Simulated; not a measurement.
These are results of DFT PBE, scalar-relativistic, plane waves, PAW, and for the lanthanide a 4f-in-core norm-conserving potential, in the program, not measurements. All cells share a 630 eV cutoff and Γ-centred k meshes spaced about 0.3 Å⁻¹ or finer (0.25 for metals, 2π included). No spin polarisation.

A is a structure of DyAg on record, a cell as deposited in COD. B is the lowest cell that a search over 27 trial structures found without seeing A, relaxed at this level.

A.

```
Dy Ag
1.0
     3.62300    0.00000    0.00000
     0.00000    3.62300    0.00000
     0.00000    0.00000    3.62300
Dy Ag
1 1
Direct
  0.50000 0.50000 0.50000
  0.00000 0.00000 0.00000
```

B.

```
Dy Ag
1.0
     3.62736    0.00000    0.00000
     0.00000    3.62736    0.00000
     0.00000    0.00000    3.62736
Dy Ag
1 1
Direct
  0.00000 0.00000 0.00000
  0.50000 0.50000 0.50000
```

Problem. Did the search find A's structure, and how do the energies compare once A is relaxed?

Solution. A relaxes into the same structure; its volume changes by 0.4 % to 23.86 Å³/atom. The two are level, and the search found it.

Some candidate types were left out of the draw beforehand, so a known form may be missing.

The lanthanide is trivalent by construction, without f bands, f moments or other valences.

Time and hardware: 3 of the runs behind this (PBE cell relaxation; inputs of 2 atoms) needed 11 s of wall time each, on one thread of AMD EPYC 9R45 (Zen 5). Launch command: `dft run input.yaml --threads 1 --pin off --max-ram 2816MiB --backend cpu --events-out ev --progress --plain --runs-dir out`. The hosts were shared with other jobs. The program was a development build.
